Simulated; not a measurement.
How far is PAW off for Hf2Au?

```xyz
3
Lattice="-1.6155 1.6155 5.8029 1.6155 -1.6155 5.8029 1.6155 1.6155 -5.8029" Properties=species:S:1:pos:R:3 pbc="T T T"
Hf    0.0000    0.0000    3.9459
Hf    0.0000    0.0000    7.6598
Au    0.0000    0.0000    0.0000
```

Atoms are numbered in the order listed.

The cell is COD entry 1510176, as deposited and not checked against the literature; nothing was relaxed.

Spin polarisation is left out, and whether a magnetic state lies lower isn't shown here.

No spin–orbit coupling, which matters for the heavy atoms here.

All numbers are computed: DFT, PBE, PAW with the program's default frozen-core files, scalar-relativistic; DFT, PBE, all-electron LAPW, scalar-relativistic.

For PAW: a Γ-centred 14×14×14 k mesh, Fermi–Dirac smearing of 0.05 eV, cutoff 420 eV, no spin polarisation. LAPW targets a basis error of 0.5 meV/atom. The runs share mesh, smearing and spin set-up. Plane-wave (PAW) pressures include the program's estimate of the Pulay term.

Stress and pressure are positive in compression.

Levels count from the Fermi level.

```
                      quantity     PAW    LAPW
                pressure (GPa)    3.21    3.22
        force on Hf1, z (eV/Å)  -0.492  -0.490
highest filled level at M (eV)  -0.503  -0.502
  lowest empty level at M (eV)   0.328   0.328
highest filled level at S (eV)  -0.235  -0.235
  lowest empty level at S (eV)   0.508   0.508
highest filled level at Γ (eV)  -1.339  -1.340
  lowest empty level at Γ (eV)   0.943   0.944
```

PAW's pressure differs from the LAPW value by about 0.01 GPa or less.

Timing: of two timed runs behind this (inputs of 3 atoms), the shorter took 75 s of wall time and the longer 7.5 min, on one thread of Arm Neoverse V2. Launch command: `dft run input.yaml --threads 1 --pin off --max-ram 4096MiB --backend cpu --events-out ev --progress --plain --runs-dir out`. The hosts were shared with other jobs. The program was a development build.
